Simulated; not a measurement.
**Calculated electrostatic potentials at the Be nuclei for TiBe12**

Cell: a computed structure from the Materials Project (it need not be an observed phase), atoms as given.

Space group I4/mmm (No. 139); a = 7.3245, c = 4.1637 Å.

| site | Wyckoff | site symmetry | x | y | z |
| --- | --- | --- | --- | --- | --- |
| Ti | 2a | 4/mmm | 0.0000 | 0.0000 | 0.0000 |
| Be2 | 8f | ..2/m | 0.2500 | 0.2500 | 0.7500 |
| Be6 | 8i | m2m. | 0.0000 | 0.3508 | 0.0000 |
| Be10 | 8j | m2m. | 0.5000 | 0.2829 | 0.0000 |

One atom of each set is listed; the run and its k-mesh use a cell of 13 atoms with edges of 5.58, 5.58, 5.58 Å.

Method: Kohn–Sham DFT, r2SCAN, plane waves and PAW, scalar-relativistic, 500 eV cutoff, Γ-centred 9×9×9 k-points, Fermi–Dirac smearing 0.05 eV.

The potential at a nucleus is that of all electrons and the other nuclei. A higher potential binds the core electrons more strongly, so differences between sites of one element are the initial-state part of core-level shifts.

(1) Rank the Be sites by the potential at the nucleus, lowest first, and give each against the lowest.
A. Be10: 10 Be at 2.12–2.34 Å, 2 Ti at 2.62 Å
B. Be2: 10 Be at 2.08–2.23 Å
C. Be6: 13 Be at 2.19–2.59 Å, 1 Ti at 2.57 Å

Results:

(1) B (0.00 V), A (0.30 V), C (1.00 V).

Timing: the run behind this (13 atoms in its input) took 38 s of wall time on one thread of Arm Neoverse V2. The command was `dft run input.yaml --threads 1 --pin off --max-ram 2560MiB --backend cpu --events-out ev --progress --plain --runs-dir out`. The host was shared, so the time is rough. The program was a development build.
